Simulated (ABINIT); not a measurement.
TiRh:

```
Rh Ti
1.0
     2.98800    0.00000    0.00000
     0.00000    2.98800    0.00000
     0.00000    0.00000    3.35000
Rh Ti
1 1
Direct
  0.00000 0.00000 0.00000
  0.50000 0.50000 0.50000
```

| Quantity | Value |
| --- | --- |
| Program | ABINIT 10.8.3 (patched build) |
| Task | relaxation of cell and atoms |
| Functional | PBEsol |
| Potentials or basis | JTH PAW PBE v2.0 |
| Cutoff | 435 eV |
| k mesh | 9 × 9 × 8 |
| Occupations | fermi-dirac, width 0.05 eV |
| Spin | no spin polarisation |

At the start: pressure -6.3 GPa; volume 14.95 Å³/atom.

**Question.** How do energy, volume and symmetry change on relaxing?

**Answer.** Over 5 steps the energy falls by 13.0 meV/atom and the volume is 14.47 Å³/atom (-3.2 %); space group P4/mmm (No. 123, to 0.05 Å).

Step by step:
| step | energy change (eV) | largest force (eV/Å) | pressure (GPa) | volume (Å³) |
| --- | --- | --- | --- | --- |
| 1 | 0.0000 | 0.0000 | -6.34 | 29.91 |
| 2 | -0.0174 | 0.0000 | -2.67 | 29.33 |
| 3 | -0.0223 | 0.0000 | 0.48 | 28.89 |
| 4 | -0.0232 | 0.0000 | 0.52 | 28.88 |
| 5 | -0.0260 | 0.0000 | 0.10 | 28.94 |

Final structure:
```yaml
crystal:
  lattice:
    - [2.92405, 0.00000, 0.00000]
    - [0.00000, 2.92405, 0.00000]
    - [0.00000, 0.00000, 3.38460]
  atoms:
    - { symbol: Rh, position: [0.00000, 0.00000, 0.00000] }
    - { symbol: Ti, position: [0.50000, 0.50000, 0.50000] }
```

Caveat: the PAW data sets were made with another functional, which shifts forces and pressure a little.

Timing: a run of the PBEsol cell relaxation behind this (2 atoms in its input) took 1.8 min of wall time on one thread of AMD EPYC 9R45 (Zen 5). The command was `abinit run.abi > log 2>&1`. The host was shared with other jobs.
